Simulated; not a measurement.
# How the functional moves the response of HgSe (F-43m) (r²SCAN, PBEsol)

```yaml
crystal:
  lattice:
    - [0.00000, 3.09143, 3.09143]
    - [3.09143, 0.00000, 3.09143]
    - [3.09143, 3.09143, 0.00000]
  atoms:
    - { symbol: Hg, position: [0.00000, 0.00000, 0.00000] }
    - { symbol: Se, position: [0.75000, 0.75000, 0.75000] }
```

This cell (29.54 Å³ an atom) was relaxed by PAW under r²SCAN, and each functional gets its own cell relaxed so. Quantity: elastic moduli (Hill averages, relaxed ions; θ_D from sound speeds over directions).

Runs: (1) r²SCAN, all-electron LAPW, scalar-relativistic; k mesh 12×12×12, strains of ±0.008, Fermi-Dirac smearing of 0.100 eV, basis error target 0.5 meV/atom. (2) PBEsol, all-electron LAPW, scalar-relativistic; k mesh 14×14×14, strains of ±0.008, Fermi-Dirac smearing of 0.100 eV, basis error target 0.5 meV/atom.

Under r²SCAN: B = 50.2 GPa, G = 13.6 GPa, C11 = 59.6 GPa, C44 = 21.1 GPa, ν = 0.375, θ_D = 141 K.

Q: Which way does PBEsol move the volume, and by how much?

A: a = 6.134 Å, 28.85 Å³ an atom: 2.3 % smaller.

Q: What does PBEsol give for these quantities?

A: 

| quantity | r²SCAN | PBEsol | change |
| --- | --- | --- | --- |
| B | 50.2 GPa | 51.5 GPa | +3 % |
| G | 13.6 GPa | 14.5 GPa | +6 % |
| C11 | 59.6 GPa | 61.6 GPa | +3 % |
| C44 | 21.1 GPa | 22.3 GPa | +5 % |
| ν | 0.375 | 0.372 | under 1 % |
| θ_D | 141 K | 144 K | +2 % |

Caveats: the gap is closed or tiny at this level, so small that the run used smearing; responses move with mesh and smearing; no spin-orbit coupling on heavy atoms; the softest shear constant rests on one k mesh, and a soft shear can herald a distortion on cooling.

Wall time of the runs with 2 atoms in the input: PBEsol elastic-constant run, 22 min on one thread of Intel Xeon 6975P-C (Granite Rapids); r2SCAN elastic-constant run, 37 min on one thread of Arm Neoverse V2. Launch command of the longer: `dft run input.yaml --threads 1 --pin off --max-ram 2560MiB --backend cpu --events-out ev --progress --plain --runs-dir out`. The times give a sense of scale, and aren't a controlled comparison. The hosts were shared, so the times are rough. The program was a development build.
